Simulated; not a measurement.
Structures of BaGaGeH: which is lowest?

Plane-wave DFT with scalar-relativistic PAW potentials, cutoff 420 eV, Γ-centred meshes chosen by cell and gap, Gaussian smearing with energies taken to zero width. Every cell was relaxed (cell and atoms) in a run of its own, within the symmetry of its start. Functional: PBEsol.

Relaxed structures (starts from databases or built by putting these elements on another compound's sites):
A. P3m1, 4 atoms in the computed cell, a = 4.306 Å, c = 5.097 Å; sites (symmetry × multiplicity) Ba 3m. × 1, Ga 3m. × 1, Ge 3m. × 1, H 3m. × 1; start: database
B. P4/nmm, 8 atoms in the computed cell, a = 4.381 Å, c = 8.536 Å; sites (symmetry × multiplicity) Ba 4mm × 2, Ga -4m2 × 2, Ge 4mm × 2, H -4m2 × 2; start: built

Rank them by energy. Could pressure change the order?

| structure | group | E − E(lowest) (meV/atom) | V (Å³/atom) | gap on mesh (eV) |
| --- | --- | --- | --- | --- |
| A | P3m1 | 0.0 | 20.46 | 0.20 |
| B | P4/nmm | 79 | 20.48 | 0.00 |

A is lowest, 79 meV/atom under B. The two lowest differ in volume by under 3 %, too little for a first-order estimate of what pressure does to that pair (other pairs aren't weighed here); with rigid cells even 3 % in favour of the higher one would need about 21 GPa. Other structures may lie lower than all of these, and vibrations aren't counted.

Spin-orbit coupling is left out, which matters for the bands of heavy elements.

Cost: of two timed runs behind this (PBEsol cell relaxation; inputs of 4 to 8 atoms), the shorter took 72 s of wall time and the longer 3.8 min, on one thread of Arm Neoverse V1. Launch command: `dft run input.yaml --threads 1 --pin off --max-ram 2560MiB --backend cpu --events-out ev --progress --plain --runs-dir out`. The hosts were shared, and the program was a development build.
